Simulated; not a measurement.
# SrGaGeH: stress in a strained cell

SrGaGeH is deformed so: zz strain of +1 %. What stress and forces result, by LAPW, PAW and all-electron datasets made for the crystal?

Method: DFT PBEsol, scalar-relativistic.

### Step 1. Starting point

The structure is trigonal, space group P3m1 (No. 156). The conventional cell has a = 4.222 Å, b = 4.222 Å, c = 4.969 Å, α = 90.00°, β = 90.00°, γ = 120.00°. Around Sr (site symmetry 3m) lie 3 H at 2.48 Å. Ge (site symmetry 3m) is surrounded by 3 Ga at 2.51 Å. Around H (site symmetry 3m) lie 1 Ga at 1.72 Å and 3 Sr at 2.48 Å.

Coordinates:

```
CELL_PARAMETERS angstrom
4.22210 0.00000 0.00000
-2.11105 3.65645 0.00000
0.00000 0.00000 4.96910
ATOMIC_POSITIONS crystal
Sr 0.00000 0.00000 0.00000
Ga 0.66667 0.33333 0.55850
Ge 0.33333 0.66667 0.44020
H 0.66667 0.33333 0.90560
```

Atoms are numbered in the order of the input: Sr1, Ga2, Ge3, H4.

### Step 2. The deformed structure

Space group P3m1 before, P3m1 after.

### Step 3. LAPW, all electrons

File input.yaml:

```yaml
crystal:
  lattice:
    - [4.2221017938, 0.0, 0.0]
    - [-2.1110508969, 3.6564474108, 0.0]
    - [0.0, 0.0, 5.018791]
  atoms:
    - { symbol: Sr, position: [0.0, 0.0, 0.0] }
    - { symbol: Ga, position: [0.6666666667, 0.3333333333, 0.5585] }
    - { symbol: Ge, position: [0.3333333333, 0.6666666667, 0.4402] }
    - { symbol: H, position: [0.6666666667, 0.3333333333, 0.9056] }
kpoints:
  mp_grid: { grid: [8, 8, 6] }
  band_path:
    path:
      - [0.0, 0.0, 0.0]
      - [0.5, 0.0, 0.0]
      - [0.3333333333, 0.3333333333, 0.0]
      - [0.0, 0.0, 0.0]
      - [0.0, 0.0, 0.5]
      - [0.5, 0.0, 0.5]
      - [0.3333333333, 0.3333333333, 0.5]
      - [0.0, 0.0, 0.5]
      - [0.5, 0.0, 0.5]
    npoints: 5
scf:
  occupations: { method: fermi_dirac, width: 0.03 }
hamiltonian:
  xc: pbesol
  pseudopotentials: { kind: all_electron, lapw: { basis_error: 0.001 } }
output:
  forces: true
  stress: true
  eigenvalues: true
```

Run with:

```bash
$ dft run input.yaml --threads 1 --pin off --max-ram 4096MiB --backend cpu --events-out ev --progress --plain --runs-dir out
```

The log of the run (excerpt; [...] marks lines left out):

```text
[...]
Pseudopotentials: kind: all_electron
Pseudopotential: Sr, LAPW, valence charge 28, Koelling and Harmon's equation, gaussian nucleus
Pseudopotential: Ga, LAPW, valence charge 21, Koelling and Harmon's equation, gaussian nucleus
Pseudopotential: Ge, LAPW, valence charge 22, Koelling and Harmon's equation, gaussian nucleus
Pseudopotential: H, LAPW, valence charge 1, Koelling and Harmon's equation, gaussian nucleus
Functional definition: PBEsol
[...]
Crystal: 4 atoms, lattice volume = 77.480 Å³
Basis set: ecut = 360.97815108518256 eV, 1191 PW (Γ), exchange–correlation at level 2
Bands: 44, of which v1, the nominal top of the filled ones, is band 36 counted from 1 (35 counted from 0)
Symmetry: 6 space group operations
Space group: P3m1 (ITA 156), of the structure as read, at distance tolerance 4.3e-5 Å
k-points: 50 of 384 (time reversal used)
[...]
SCF iter   1: F=—  HF=-196420.200298 eV  |F-HF|=—  |Δ(HF+E_count)|=         —  Δρ=3.46e-2  dr2=1.11e0  ethr=1.54e-3  ⟨swp⟩=2.0  Hψ=13689  notcnv=0
[...]
the basis was enlarged: its passes take 143.1 KiB over the memory plan, 1 of 1 planned eigensolver slots
[...]
SCF iter  10: F=-196419.732920 eV  HF=-196419.732920 eV  |F-HF|=1.48e-9  |Δ(HF+E_count)|=   2.13e-8  Δρ=2.02e-6  dr2=4.27e-9  ethr=6.33e-11  ⟨swp⟩=3.0  Hψ=6275  notcnv=0
[...]
NSCF: frozen V_eff on 41 k-points
SCF converged after 10 iterations
Free energy (F): -196419.732920 eV
[...]
E sigma→0 (E₀):  -196419.732919 eV
Entropy (-TS):   -0.000002 eV (-0.001 meV/atom)
Fermi energy:    10.259016 eV
[...]
--- Forces (eV/Å), atoms counted from 1 ---
  atom   1  Sr     0.00000000     0.00000000     0.02163778
  atom   2  Ga     0.00000000    -0.00000000    -0.05854161
  atom   3  Ge    -0.00000000    -0.00000000    -0.04242005
  atom   4  H      0.00000000    -0.00000000     0.07930760
[...]
--- Stress (GPa, compression-positive) ---
       -1.538385       0.000000       0.000000
        0.000000      -1.538385      -0.000000
        0.000000      -0.000000      -1.960039
  P = ⅓ Tr σ = -1.6789 GPa (-16.789 kbar)
--- Band table (eV; the first three rows and the last of 50) ---
[...]
```

Wall time 54 s (1 thread of Intel Xeon 6975P-C (Granite Rapids), shared host); peak memory 0.63 GiB.

Read from it: pressure -1.68 GPa; gap 0.45 eV, direct at A; largest force 0.079 eV/Å.

### Step 4. PAW with frozen cores

File input.yaml:

```yaml
crystal:
  lattice:
    - [4.2221017938, 0.0, 0.0]
    - [-2.1110508969, 3.6564474108, 0.0]
    - [0.0, 0.0, 5.018791]
  atoms:
    - { symbol: Sr, position: [0.0, 0.0, 0.0] }
    - { symbol: Ga, position: [0.6666666667, 0.3333333333, 0.5585] }
    - { symbol: Ge, position: [0.3333333333, 0.6666666667, 0.4402] }
    - { symbol: H, position: [0.6666666667, 0.3333333333, 0.9056] }
kpoints:
  mp_grid: { grid: [8, 8, 6] }
scf:
  occupations: { method: fermi_dirac, width: 0.03 }
hamiltonian:
  xc: pbesol
  pseudopotentials: { kind: paw }
output:
  forces: true
  stress: true
  eigenvalues: true
  efg: { contact_densities: true }
```

Run with:

```bash
$ dft run input.yaml --threads 1 --pin off --max-ram 4096MiB --backend cpu --events-out ev --progress --plain --runs-dir out
```

The log of the run (excerpt; [...] marks lines left out):

```text
Sr: output.efg is read without spin–orbit coupling, which moves field gradients at and beside such atoms by some per cent and up to a factor of two; PAW files take it under magnetization.noncollinear and magnetization.spin_orbit
[...]
Pseudopotentials: kind: paw
Pseudopotential: Sr, paw, valence charge 10, recommended cutoff 420 eV (normal)
Pseudopotential: Ga, paw, valence charge 13, recommended cutoff 420 eV (normal)
Pseudopotential: Ge, paw, valence charge 14, recommended cutoff 420 eV (normal)
Pseudopotential: H, paw, valence charge 1, recommended cutoff 420 eV (normal)
Functional definition: PBEsol
[...]
Crystal: 4 atoms, lattice volume = 77.480 Å³
Basis set: ecut = 420 eV, 1487 PW (Γ), exchange–correlation on 60×60×72 points (8 copies of the dense FFT grid, shifted against one another)
[...]
--- Stress (GPa, compression-positive) ---
       -1.544994       0.000000       0.000000
        0.000000      -1.544994      -0.000000
        0.000000      -0.000000      -1.958537
  P = ⅓ Tr σ = -1.6828 GPa (-16.828 kbar)
--- PAW observables at the nuclei: V_zz in 10²¹ V/m², potentials from the cell's mean, atoms counted from 1 ---
  atom   1  Sr V_zz =    +3.148783   η = 0.0000   by run symmetry: allowed
            electrostatic potential = -5508.943053 V   contact ρ = 400382.126210 e/Å³
  atom   2  Ga V_zz =    +4.064156   η = 0.0000   by run symmetry: allowed
            electrostatic potential = -4131.321980 V   contact ρ = 187050.942450 e/Å³
  atom   3  Ge V_zz =    -6.276539   η = 0.0000   by run symmetry: allowed
            electrostatic potential = -4322.309007 V   contact ρ = 209848.139759 e/Å³
  atom   4  H  V_zz =    +0.341711   η = 0.0000   by run symmetry: allowed
            electrostatic potential = -43.490475 V   contact ρ = 2.711462 e/Å³
--- Band table (eV; the first three rows and the last of 50) ---
[... band rows left out ...]
[...]
```

Wall time 6.3 s (1 thread of Intel Xeon 6975P-C (Granite Rapids), shared host); peak memory 0.52 GiB.

Read from it: pressure -1.68 GPa; gap on the k mesh 0.44 eV; largest force 0.081 eV/Å; Vzz Sr1 3.15 (η = 0.00), Ga2 4.06 (η = 0.00), Ge3 -6.28 (η = 0.00), H4 0.34 (η = 0.00) (10²¹ V/m²).

### Step 5. All-electron PAW on datasets made for the crystal

input.yaml, as its differences from that of step 4:

```diff
@@ -16,3 +16,3 @@
   xc: pbesol
-  pseudopotentials: { kind: paw }
+  pseudopotentials: { kind: all_electron, datasets: crystal }
 output:
```

Run with:

```bash
$ dft run input.yaml --threads 1 --pin off --max-ram 4096MiB --backend cpu --events-out ev --progress --plain --runs-dir out
```

The log of the run (excerpt; [...] marks lines left out):

```text
[...]
Sr: output.efg is read without spin–orbit coupling, which moves field gradients at and beside such atoms by some per cent and up to a factor of two; PAW files take it under magnetization.noncollinear and magnetization.spin_orbit
[...]
Pseudopotentials: kind: all_electron
Pseudopotential: Sr, paw, valence charge 10, recommended cutoff 360 eV (normal), Koelling and Harmon's equation, gaussian nucleus
Pseudopotential: Ga, paw, valence charge 13, recommended cutoff 360 eV (normal), Koelling and Harmon's equation, gaussian nucleus
Pseudopotential: Ge, paw, valence charge 14, recommended cutoff 360 eV (normal), Koelling and Harmon's equation, gaussian nucleus
Pseudopotential: H, paw, valence charge 1, recommended cutoff 360 eV (normal), Koelling and Harmon's equation, gaussian nucleus
Functional definition: PBEsol
[...]
Crystal: 4 atoms, lattice volume = 77.480 Å³
[...]
--- Stress (GPa, compression-positive) ---
       -1.539409       0.000000       0.000000
        0.000000      -1.539409      -0.000000
        0.000000       0.000000      -1.960876
  P = ⅓ Tr σ = -1.6799 GPa (-16.799 kbar)
--- PAW observables at the nuclei: V_zz in 10²¹ V/m², potentials from the cell's mean, atoms counted from 1 ---
  atom   1  Sr V_zz =    +3.116406   η = 0.0000   by run symmetry: allowed
            electrostatic potential = -5507.068595 V   contact ρ = 400448.423653 e/Å³
  atom   2  Ga V_zz =    +4.083163   η = 0.0000   by run symmetry: allowed
            electrostatic potential = -4129.692674 V   contact ρ = 187118.937455 e/Å³
  atom   3  Ge V_zz =    -6.289928   η = 0.0000   by run symmetry: allowed
            electrostatic potential = -4320.666102 V   contact ρ = 209916.218456 e/Å³
  atom   4  H  V_zz =    +0.336588   η = 0.0000   by run symmetry: allowed
            electrostatic potential = -43.507535 V   contact ρ = 2.715400 e/Å³
--- Band table (eV; the first three rows and the last of 50) ---
[... band rows left out ...]
[...]
```

It took 16 s on 1 thread of Intel Xeon 6975P-C (Granite Rapids), shared host; peak memory 0.95 GiB.

In short: pressure -1.68 GPa; gap on the k mesh 0.45 eV; largest force 0.080 eV/Å; Vzz Sr1 3.12 (η = 0.00), Ga2 4.08 (η = 0.00), Ge3 -6.29 (η = 0.00), H4 0.34 (η = 0.00) (10²¹ V/m²).

### Step 6. Stress and forces compared

Stress (GPa, compression positive):

```
          method     xx     yy     zz    yz    xz    xy
            LAPW  -1.54  -1.54  -1.96  0.00  0.00  0.00
             PAW  -1.54  -1.54  -1.96  0.00  0.00  0.00
crystal datasets  -1.54  -1.54  -1.96  0.00  0.00  0.00
```

Forces (eV/Å):

```csv
atom,LAPW x,LAPW y,LAPW z,PAW x,PAW y,PAW z,crystal datasets x,crystal datasets y,crystal datasets z
Sr1,0.000,0.000,0.022,0.000,0.000,0.021,0.000,0.000,0.022
Ga2,0.000,0.000,-0.059,0.000,0.000,-0.060,0.000,0.000,-0.059
Ge3,0.000,0.000,-0.042,0.000,0.000,-0.042,0.000,0.000,-0.043
H4,0.000,0.000,0.079,0.000,0.000,0.081,0.000,0.000,0.080
```

```
          method  pressure (GPa)  gap on the k mesh (eV)  largest force (eV/Å)  Vzz Sr1 (10²¹ V/m²)  Vzz Ga2 (10²¹ V/m²)  Vzz Ge3 (10²¹ V/m²)  SCF cycles, by the record's count
            LAPW           -1.68                    0.45                 0.079                    –                    –                    –                                 10
             PAW           -1.68                    0.44                 0.081                 3.15                 4.06                -6.28                                  8
crystal datasets           -1.68                    0.45                 0.080                 3.12                 4.08                -6.29                                  9
```

### Step 7. What came out

| quantity | value |
| --- | --- |
| pressure | LAPW -1.68, PAW -1.68, crystal datasets -1.68 GPa |
| largest shear or deviatoric stress (LAPW) | 0.28 GPa |

The largest part of the stress beyond the pressure is 0.28 GPa in size, in the zz component; the atoms are carried along and not relaxed. No run of the undeformed cell stands beside it, so pressure and stress hold what the given cell had before the change, as far as its symmetry allows. PAW: stress within 0.01 GPa of LAPW, forces within 2 meV/Å. Crystal datasets: stress within 0.01 GPa of LAPW, forces within 1 meV/Å.
